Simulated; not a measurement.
**CoO (Fm-3m)**

Method: DFT PBEsol, scalar-relativistic, plane waves, PAW.

Cutoff 420 eV; k points 18×18×18 on the computed 2-atom cell (Γ-centred); Gaussian smearing, width 0.10 eV; collinear spin from starting moments 2.57 0.32 μB.

The structure is relaxed at this level of theory with its symmetry kept.

The structure is cubic, space group Fm-3m (No. 225). Conventional cell: a = 4.167 Å, b = 4.167 Å, c = 4.167 Å, α = 90.00°, β = 90.00°, γ = 90.00°. Co (site symmetry m-3m) is surrounded by 6 O at 2.08 Å. O (site symmetry m-3m) has 6 Co at 2.08 Å as nearest neighbours.

```json
{"Volume per atom": "9.04 Å³", "Formation energy from the elements' standard states (uncorrected)": "-0.504 eV/atom", "Kohn–Sham band gap": "none (metal)", "Density of states at the Fermi level": "3.69 states/eV per cell", "Löwdin character within 0.5 eV of the Fermi level": "Co 3d 87 %, O 2p 12 %", "Bulk modulus": "171 GPa", "Its pressure derivative": "2.8", "Bader charges (e)": "Co (1 in the cell) 1.20, O (1 in the cell) -1.20", "Total moment": "2.75 μB per cell", "Site moments (μB; atoms counted from 1 over the whole cell)": "Co (atom 1) 2.34, O (atom 2) 0.29"}
```

Only this magnetic start was tried.

Cost: 8 of the runs behind this (inputs of 2 atoms) needed 4.8 to 40 s of wall time each (median 6.9 s), on 1 to 4 threads of Arm Neoverse V2 or Intel Xeon 6975P-C (Granite Rapids), where recorded. Some hosts were shared, and the program was a development build.
